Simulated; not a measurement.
Sr2NI (started from an entry of an open crystallographic database), relaxed with r2SCAN+rVV10, was run under altered settings. All numbers are computed, without spin polarisation but where a row says otherwise.

```yaml
crystal:
  lattice:
    - [1.99715, 1.15306, 7.69443]
    - [-1.99715, 1.15306, 7.69443]
    - [0.00000, -2.30611, 7.69443]
  atoms:
    - { symbol: Sr, position: [0.22346, 0.22346, 0.22346] }
    - { symbol: Sr, position: [0.77654, 0.77654, 0.77654] }
    - { symbol: I, position: [0.00000, 0.00000, 0.00000] }
    - { symbol: N, position: [0.50000, 0.50000, 0.50000] }
```

The base run's other keys:
```yaml
kpoints:
  mp_grid: { grid: [4, 4, 4] }
hamiltonian:
  xc: hse06
scf:
  occupations: { method: fixed }
  n_extra_bands: 5
```

It takes 14 iterations with 2077 plane waves at 420 eV and 13 k points, and leaves a mean stress of +0.58 GPa. The gap over this mesh is 2.842 eV.

Outcomes, with energy and stress as changes against the base:
```csv
setting,outcome,ΔF (meV/atom),Δ mean stress (GPa),gap on the mesh (eV),iterations
"PBE hybrid, exx coeff 0.05, unscreened",converged,–,+0.7,2.227,12
"PBE hybrid, exx coeff 0.05, omega 0.3 1/Å",converged,–,+0.7,2.048,12
scf.occupations: fermi_dirac 0.2,converged,0.0,0.0,2.843,14
scf.n_extra_bands: 1,converged,0.0,0.0,2.842,16
```
A dash marks a value that wasn't obtained or can't be compared. Stress is positive in compression.

- PBE hybrid, exx coeff 0.05, unscreened. That is 5 % exact exchange, at all ranges, against HSE06's 25 % screened at 0.208 1/Å. The mean stress moves by +0.7 GPa and the gap on the mesh by -0.615 eV (to 2.227). Totals of different functionals aren't comparable.
- PBE hybrid, exx coeff 0.05, omega 0.3 1/Å. That is 5 % exact exchange, screened with ω = 0.3 1/Å, against HSE06's 25 % screened at 0.208 1/Å. The mean stress moves by +0.7 GPa and the gap on the mesh by -0.794 eV (to 2.048). Totals of different functionals aren't comparable.

Within 1 meV an atom, 0.1 GPa and 0.005 eV of the base stay: scf.occupations: fermi_dirac 0.2; scf.n_extra_bands: 1.

Spin-orbit coupling is left out, which matters wherever the heavy atoms make up the band edges.

The program warns that its thresholds are loose for a hybrid's stress.

Timing: 5 timed runs behind this (inputs of 4 atoms) took 22 to 26 s of wall time each (median 24 s), on 4 threads (processor not recorded). Of these: HSE06 single point, 24 s. Launch command: `dft run input.yaml --threads 4 --pin off --max-ram 3686MiB --backend cpu --events-out ev --progress --plain --runs-dir out`. The program was a development build.
